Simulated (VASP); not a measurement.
TaS2:

```
Ta S
1.0
     3.33852    0.00000    0.00000
    -1.66926    2.89124    0.00000
     0.00000    0.00000   12.55107
Ta S
2 4
Direct
  0.00000 0.00000 0.75000
  0.00000 0.00000 0.25000
  0.33333 0.66667 0.37347
  0.66667 0.33333 0.87347
  0.66667 0.33333 0.62653
  0.33333 0.66667 0.12653
```

The cell is a database's computed one.

| Quantity | Value |
| --- | --- |
| Program | VASP 6.6.1 |
| Task | relaxation of cell and atoms |
| Functional | PBE |
| Dispersion | D3 |
| Potentials or basis | VASP PAW PBE potentials, release 64 (Ta_pv, S) |
| Cutoff | 600 eV |
| k mesh | 9 × 9 × 3 |
| Occupations | fermi-dirac, width 0.05 eV |
| Spin | no spin polarisation |

At the start: pressure -0.4 GPa; volume 20.19 Å³/atom.

Q: How do energy, volume and symmetry change on relaxing?

A: Over 11 steps the energy falls by 5.2 meV/atom and the volume is 19.22 Å³/atom (-4.8 %); space group P6_3/mmc (No. 194, to 0.05 Å).

Step by step:
```
step  energy change (eV)  largest force (eV/Å)  pressure (GPa)  volume (Å³)
   1              0.0000                0.2241           -0.39       121.15
   2             -0.0084                0.0398           -0.39       120.30
   3             -0.0084                0.0401           -0.39       120.30
   4             -0.0118                0.1254            0.37       119.20
   5             -0.0122                0.1618            0.70       118.74
   6             -0.0138                0.1552            0.67       118.58
   7             -0.0182                0.1364            0.59       118.08
   8             -0.0252                0.1003            0.45       117.08
   9             -0.0311                0.0340            0.22       115.08
  10             -0.0312                0.0225           -0.16       115.47
  11             -0.0312                0.0023            0.00       115.30
```

Final structure:
```
CELL_PARAMETERS angstrom
3.32119 0.00000 0.00000
-1.66059 2.87623 0.00000
0.00000 0.00000 12.07029
ATOMIC_POSITIONS crystal
Ta 0.00000 0.00000 0.75000
Ta 0.00000 0.00000 0.25000
S 0.33333 0.66667 0.37949
S 0.66667 0.33333 0.87949
S 0.66667 0.33333 0.62051
S 0.33333 0.66667 0.12051
```

Cost: the PBE+D3 cell relaxation behind this (6 atoms in its input) took 7 min (wall time) on one MPI rank of Intel Xeon Platinum 8559C (Emerald Rapids). Command: `mpirun -np 1 vasp_std > vasp.out`. The host was shared with other jobs.
